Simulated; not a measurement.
# LaSb (Fm-3m): further runs

One crystal, LaSb, is run at these levels: PBE, BLYP, revPBE+D4; tasks: single point, relaxation of cell and atoms.

Everything below comes from runs of the program. Logs are shortened: lines on timing, memory, paths and dates and some standing lists are left out, and cuts for length are marked.

## Step 1: Starting point

It takes space group Fm-3m (No. 225, cubic). The conventional cell has a = 6.490 Å, b = 6.490 Å, c = 6.490 Å, α = 90.00°, β = 90.00°, γ = 90.00°. La (site symmetry m-3m) has 6 Sb at 3.25 Å as nearest neighbours. Around Sb (site symmetry m-3m) lie 6 La at 3.25 Å.

## Step 2: Single point, PBE

input.yaml reads:

```yaml
crystal:
  lattice:
    - [0.0, 3.245, 3.245]
    - [3.245, 0.0, 3.245]
    - [3.245, 3.245, 0.0]
  atoms:
    - { symbol: La, position: [0.0, 0.0, 0.0] }
    - { symbol: Sb, position: [0.5, 0.5, 0.5] }
kpoints:
  mp_grid: { grid: [4, 4, 4] }
scf:
  occupations: { method: fermi_dirac, width: 0.04 }
hamiltonian:
  xc: pbe
  pseudopotentials: { kind: all_electron, lapw: { basis_error: 0.003 } }
output:
  forces: true
  stress: true
  eigenvalues: true
```

Potentials or basis: all-electron LAPW, scalar-relativistic.

The run is started by

```bash
> dft run input.yaml --threads 2 --pin off --max-ram 6144MiB --backend cpu --events-out ev --progress --plain --runs-dir out
```

What it wrote:

```text
Warning: RAYON_NUM_THREADS=2 ignored (pool sized by the plan → 2); use --threads N
LAPW: plane waves up to 6.111 Å⁻¹, error target 3.0e-3 eV per atom; small_component_spin mean_spin; Sb in spheres of 1.645 Å, 23 of its electrons in bands, Dirac shells []; La in spheres of 1.600 Å, 29 of its electrons in bands, Dirac shells [] (how accurate: hamiltonian.pseudopotentials.lapw.basis_error, Limitations)
Engine: dft, aarch64-unknown-linux-gnu
Pseudopotentials: kind: all_electron
Pseudopotential: La, LAPW, valence charge 29, lapw/all_electron/scalar/gaussian/La, Koelling and Harmon's equation, gaussian nucleus
Pseudopotential: Sb, LAPW, valence charge 23, lapw/all_electron/scalar/gaussian/Sb, Koelling and Harmon's equation, gaussian nucleus
Functional definition: PBE
  parameter kappa = 0.804
  parameter beta = 0.06672455060314922
  exchange = pbe_x(kappa = kappa, mu = beta*pi^2/3)
  correlation = pbe_c(beta = beta)
Crystal: 2 atoms, lattice volume = 68.340 Å³
Basis set: ecut = 142.28949588659043 eV, 259 PW (Γ), exchange–correlation at level 2
Bands: 32, of which v1, the nominal top of the filled ones, is band 26 counted from 1 (25 counted from 0)
Symmetry: 48 space group operations
Space group: Fm-3m (ITA 225), of the structure as read, at distance tolerance 4.1e-5 Å
k-points: 8 of 64
Non-local potential: La, projectors of the file, none
Non-local potential: Sb, projectors of the file, none
Initial density: superposition of atomic densities (chi_scale 0.1, normalization cell, long waves kept (reshape's long-wave potential 0.00 eV rms))
Initial wavefunctions: plane waves of lowest kinetic energy (no species holds an atomic orbital)
Functional: x = pbe(κ = 0.804, μ = 0.2195149727645171), c = pbe(β = 0.06672455060314922)
iter 1 solved again at ethr=6.53e-4 eV; its pass at ethr=1.00e-1 eV (dr2=3.40e-1 eV) is discarded
SCF iter   1: F=—  HF=-407478.937590 eV  |F-HF|=—  |Δ(HF+E_count)|=         —  Δρ=1.52e-2  dr2=3.39e-1  ethr=6.53e-4  ⟨swp⟩=2.1  Hψ=1619  notcnv=0
preconditioner: auto → none  [insulator: Δε(μ)=0.279 eV  Ē_g=10.751 eV  σ=0.040 eV  W_gap=0.94  n_scr=14 (ndim 8)  ℏωp=16.8 eV  f_vac=0.000  D(μ)=0.14/eV (n_scr^D=0)  ε∞_Penn≈3.4]
iter 2 solved again at ethr=4.79e-5 eV; its pass at ethr=6.53e-4 eV (dr2=2.49e-2 eV) is discarded
SCF iter   2: F=—  HF=-407478.895403 eV  |F-HF|=—  |Δ(HF+E_count)|=   4.22e-2  Δρ=5.20e-3  dr2=2.49e-2  ethr=4.79e-5  ⟨swp⟩=2.0  Hψ=1379  notcnv=0
SCF iter   3: F=—  HF=-407478.901575 eV  |F-HF|=—  |Δ(HF+E_count)|=   6.17e-3  Δρ=2.80e-3  dr2=1.23e-2  ethr=4.79e-5  ⟨swp⟩=2.5  Hψ=878  notcnv=0
SCF iter   4: F=—  HF=-407478.899621 eV  |F-HF|=—  |Δ(HF+E_count)|=         —  Δρ=5.35e-4  dr2=1.79e-4  ethr=2.36e-5  ⟨swp⟩=2.0  Hψ=846  notcnv=0
the basis was enlarged: its passes take 40.2 KiB over the memory plan, 2 of 2 planned eigensolver slots
SCF iter   5: F=—  HF=-407478.899851 eV  |F-HF|=—  |Δ(HF+E_count)|=   2.29e-4  Δρ=5.58e-5  dr2=1.12e-6  ethr=3.43e-7  ⟨swp⟩=2.9  Hψ=849  notcnv=0
SCF iter   6: F=—  HF=-407478.899854 eV  |F-HF|=—  |Δ(HF+E_count)|=   3.08e-6  Δρ=9.58e-6  dr2=5.26e-8  ethr=2.15e-9  ⟨swp⟩=3.0  Hψ=890  notcnv=0
SCF iter   7: F=-407478.899854 eV  HF=-407478.899854 eV  |F-HF|=4.37e-9  |Δ(HF+E_count)|=   8.28e-8  Δρ=2.90e-6  dr2=4.34e-9  ethr=1.01e-10  ⟨swp⟩=3.0  Hψ=855  notcnv=0
SCF 1 converged in 7 iterations: F = -407478.899854 eV  dr2 = 4.34e-9
SCF converged after 7 iterations
Free energy (F): -407478.899854 eV
Harris-Foulkes:  -407478.899854 eV  (|F-HF|=4.37e-9)
Internal energy: -407478.899535 eV  (E = F + TS)
E sigma→0 (E₀):  -407478.899695 eV
Entropy (-TS):   -0.000319 eV (-0.160 meV/atom)
Fermi energy:    12.452654 eV
--- Per-component energies (eV) ---
  E_band       = -3321.998417
  E_kinetic    = 432703.767161
  E_xc         = -10195.118723
  E_electrostatic = -829987.547973  (all electrons and nuclei)
  E_smearing   = -0.000319  (= −TS)
  E_closure    = 0.000000  (closes the sum)
  E_atoms      = -407467.420902  (free atoms, spherical and without spin; not in F)
  Σ components = -407478.899854   (vs F -407478.899854, Δ=0.00e0)
  Basis errors (estimates in eV, not in F): energy 1.1e-3 per atom: plane waves 9.9e-4 (5.5e-4 summed), levels above the bands 1.1e-25, relativity 1.1e-7, radial functions 1.2e-4, core shells 3.3e-10; eigenvalues (radial functions only) 3.6e-6; not estimated: angular momenta, meshes, grids; target (lapw.basis_error) 3.0e-3; muffin-tin radii Sb 1.645 Å, La 1.600 Å
--- Forces (eV/Å), atoms counted from 1 ---
  atom   1  La    -0.00000000     0.00000000     0.00000000
  atom   2  Sb     0.00000000     0.00000000    -0.00000000
  max |Σ_I F_I| component: 2.07e-30 eV/Å
--- Stress (GPa, compression-positive) ---
        1.651299      -0.000000       0.000000
       -0.000000       1.651299       0.000000
        0.000000       0.000000       1.651299
  P = ⅓ Tr σ = 1.6513 GPa (16.513 kbar)
--- Band table (eV; the first three rows and the last of 8) ---
  k-point 0: bands = ["-246.8753", "-180.4590", "-180.4590", "-180.4590", "-130.3883", "-84.4589", "-84.4589", "-84.4589", "-84.4373", "-84.4373", "-83.3563", "-83.3563", "-83.3563", "-20.0522", "-15.1984", "-15.1984", "-15.1704", "-15.1704", "-15.1704", "-3.6740", "-3.6740", "-3.6740", "3.5131", "12.6606", "12.6606", "12.6606", "13.7425", "13.7425", "13.7425", "14.4067", "14.4339", "14.4339"]
  k-point 1: bands = ["-246.8753", "-180.4590", "-180.4590", "-180.4590", "-130.3883", "-84.4589", "-84.4589", "-84.4589", "-84.4373", "-84.4373", "-83.3563", "-83.3563", "-83.3563", "-20.0431", "-15.1994", "-15.1994", "-15.1701", "-15.1696", "-15.1696", "-3.8509", "-3.6765", "-3.6765", "4.1072", "10.6304", "11.4712", "11.4712", "13.8910", "14.2519", "14.2519", "14.6630", "14.6630", "14.6864"]
  k-point 2: bands = ["-246.8753", "-180.4590", "-180.4590", "-180.4590", "-130.3883", "-84.4589", "-84.4589", "-84.4589", "-84.4373", "-84.4373", "-83.3563", "-83.3563", "-83.3563", "-20.0339", "-15.2004", "-15.2004", "-15.1698", "-15.1688", "-15.1688", "-4.0144", "-3.6789", "-3.6789", "4.8290", "9.2326", "10.8159", "10.8159", "14.2849", "14.5107", "14.5107", "14.6960", "14.6960", "14.7557"]
  k-point 7: bands = ["-246.8753", "-180.4590", "-180.4590", "-180.4590", "-130.3883", "-84.4589", "-84.4589", "-84.4589", "-84.4373", "-84.4373", "-83.3563", "-83.3563", "-83.3563", "-20.0312", "-15.1990", "-15.1920", "-15.1694", "-15.1694", "-15.1673", "-3.8457", "-3.8457", "-3.7843", "4.3752", "10.7016", "11.0716", "11.0716", "14.1753", "14.1753", "14.6203", "14.6203", "14.6785", "14.7415"]
```

It took 1.6 s on 2 threads of Arm Neoverse V1, shared host; peak memory 0.24 GiB.

What came out:

```yaml
Free_energy: -407478.8999 eV
Pressure: 1.7 GPa
Band_gap_on_the_k_mesh: none (metal or under the smearing width)
```

Levels at points of the mesh, in eV from the Fermi level:
```tsv
k point	band 23	band 24	band 25	band 26	band 27	band 28	band 29	band 30
(0.00, 0.00, 0.00)	-8.94	0.21	0.21	0.21	1.29	1.29	1.29	1.95
(0.00, 0.00, -0.50)	-7.62	-3.22	-1.64	-1.64	1.83	2.06	2.06	2.24
(0.00, -0.50, -0.50)	-8.37	-1.49	-0.27	-0.27	-0.24	2.12	2.15	2.20
```

Caveat: the k mesh is coarse (spacing up to 0.42 Å⁻¹), so the values aren't converged; the k mesh is thin for a metal, which can move the energy by tens of meV per atom.

## Step 3: Single point, PBE

input.yaml reads:

```yaml
crystal:
  lattice:
    - [0.0, 3.245, 3.245]
    - [3.245, 0.0, 3.245]
    - [3.245, 3.245, 0.0]
  atoms:
    - { symbol: La, position: [0.0, 0.0, 0.0] }
    - { symbol: Sb, position: [0.5, 0.5, 0.5] }
kpoints:
  mp_grid: { grid: [7, 7, 7] }
scf:
  occupations: { method: gaussian, width: 0.025 }
hamiltonian:
  xc: pbe
  pseudopotentials: { kind: all_electron, lapw: { basis_error: 0.001 } }
output:
  forces: true
  stress: true
  eigenvalues: true
```

Potentials or basis: all-electron LAPW, scalar-relativistic.

The run is started by

```bash
> dft run input.yaml --threads 2 --pin off --max-ram 6144MiB --backend cpu --events-out ev --progress --plain --runs-dir out
```

Wall time 3.5 s (2 threads of Arm Neoverse V1, shared host); peak memory 0.29 GiB.

It converged, with:

```
Free energy            : -407478.9353 eV
Pressure               : 1.5 GPa
Band gap on the k mesh : none (metal or under the smearing width)
```

Levels at points of the mesh, in eV from the Fermi level:
```tsv
k point	band 22	band 23	band 24	band 25	band 26	band 27	band 28	band 29	band 30	band 31
(0.00, 0.00, 0.00)	-16.01	-8.82	0.32	0.32	0.32	1.41	1.41	1.41	2.06	2.10
```

Spin-orbit coupling is left out, which matters for the levels of La, Sb.

## Step 4: Relaxation of cell and atoms, BLYP

input.yaml, as its differences from that of step 3:

```diff
@@ -11,5 +11,5 @@
 scf:
-  occupations: { method: gaussian, width: 0.025 }
+  occupations: { method: fermi_dirac, width: 0.05 }
 hamiltonian:
-  xc: pbe
+  xc: blyp
   pseudopotentials: { kind: all_electron, lapw: { basis_error: 0.001 } }
@@ -18,2 +18,5 @@
   stress: true
-  eigenvalues: true
+relax:
+  f_tol: 0.005
+  max_steps: 60
+  cell: {}
```

The run is started by

```bash
> dft run input.yaml --threads 2 --pin off --max-ram 6144MiB --backend cpu --events-out ev --progress --plain --runs-dir out
```

It took 14 s on 2 threads of Arm Neoverse V1, shared host; peak memory 0.3 GiB.

Results (log left out):

* Free energy: -407514.7479 eV
* Relaxed volume: 37.18 Å³/atom
* Relaxed cell: a = 4.720 Å, b = 4.720 Å, c = 4.720 Å, α = 60.00°, β = 60.00°, γ = 60.00°
* Space group after relaxing (to 0.05 Å): Fm-3m (No. 225)
* Energy gained by relaxing: 41.5 meV/atom
* Ionic steps: 5
* Pressure after relaxing: 0.0 GPa

Step by step:
| step | energy change (eV) | largest force (eV/Å) | volume (Å³) |
| --- | --- | --- | --- |
| 1 | 0.0000 | 0.0000 | 68.34 |
| 2 | -0.0534 | 0.0000 | 78.50 |
| 3 | -0.0825 | 0.0000 | 74.94 |
| 4 | -0.0831 | 0.0000 | 74.36 |
| 5 | -0.0831 | 0.0000 | 74.36 |

Final structure:
```
La Sb
1.0
     0.00000    3.33758    3.33758
     3.33758    0.00000    3.33758
     3.33758    3.33758    0.00000
La Sb
1 1
Direct
  0.00000 0.00000 0.00000
  0.50000 0.50000 0.50000
```

## Step 5: Relaxation of cell and atoms, revPBE+D4

input.yaml, as its differences from that of step 4:

```diff
@@ -13,3 +13,4 @@
 hamiltonian:
-  xc: blyp
+  xc: revpbe
+  dispersion: d4
   pseudopotentials: { kind: all_electron, lapw: { basis_error: 0.001 } }
@@ -19,3 +20,3 @@
 relax:
-  f_tol: 0.005
+  f_tol: 0.02
   max_steps: 60
```

The run is started by

```bash
> dft run input.yaml --threads 2 --pin off --max-ram 6144MiB --backend cpu --events-out ev --progress --plain --runs-dir out
```

It took 10 s on 2 threads of Arm Neoverse V1, shared host; peak memory 0.3 GiB.

It converged, with:

```yaml
Free_energy: -407493.0949 eV
Relaxed_volume: 34.00 Å³/atom
Relaxed_cell: a = 4.581 Å, b = 4.581 Å, c = 4.581 Å, α = 60.00°, β = 60.00°, γ = 60.00°
Space_group_after_relaxing_to_0.05_Å: Fm-3m (No. 225)
Energy_gained_by_relaxing: 0.1 meV/atom
Ionic_steps: 4
Pressure_after_relaxing: 0.0 GPa
```

Step by step:
```tsv
step	energy change (eV)	largest force (eV/Å)	volume (Å³)
1	0.0000	0.0000	68.34
2	-0.0002	0.0000	67.78
3	-0.0003	0.0000	68.00
4	-0.0003	0.0000	68.00
```

Final structure:
```cif
data_structure
_symmetry_space_group_name_H-M 'P 1'
_symmetry_Int_Tables_number 1
_cell_length_a 4.5814
_cell_length_b 4.5814
_cell_length_c 4.5814
_cell_angle_alpha 60.000
_cell_angle_beta 60.000
_cell_angle_gamma 60.000
_cell_volume 68.00
loop_
_atom_site_label
_atom_site_type_symbol
_atom_site_fract_x
_atom_site_fract_y
_atom_site_fract_z
_atom_site_occupancy
La1 La 0.00000 0.00000 0.00000 1
Sb1 Sb 0.50000 0.50000 0.50000 1
```

Spin-orbit coupling is left out, which matters for the levels of La, Sb.

## Step 6: Summary

| task | level | cell | k mesh | cutoff (eV) | smearing | basis error allowed | mesh quality | gap on the mesh (eV) | pressure (GPa) | relaxed volume (Å³/atom) |
| --- | --- | --- | --- | --- | --- | --- | --- | --- | --- | --- |
| single point | PBE | as given | 4 × 4 × 4 | 142 | fermi-dirac 0.04 eV | 0.003 eV/atom | coarse | none | 1.7 | - |
| single point | PBE | as given | 7 × 7 × 7 | 163 | gaussian 0.025 eV | 0.001 eV/atom | not flagged | none | 1.5 | - |
| relaxation of cell and atoms | BLYP | relaxed | 7 × 7 × 7 | - | fermi-dirac 0.05 eV | 0.001 eV/atom | not flagged | - | 0.0 | 37.18 |
| relaxation of cell and atoms | revPBE+D4 | relaxed | 7 × 7 × 7 | - | fermi-dirac 0.05 eV | 0.001 eV/atom | not flagged | - | 0.0 | 34.00 |

Alike in all rows: potentials or basis all-electron LAPW, scalar-relativistic; no spin polarisation.

Caveats: some runs use coarse meshes; the k mesh is thin for a metal, which can move the energy by tens of meV per atom (some runs).

Compare energies only between runs with the same functional and basis.
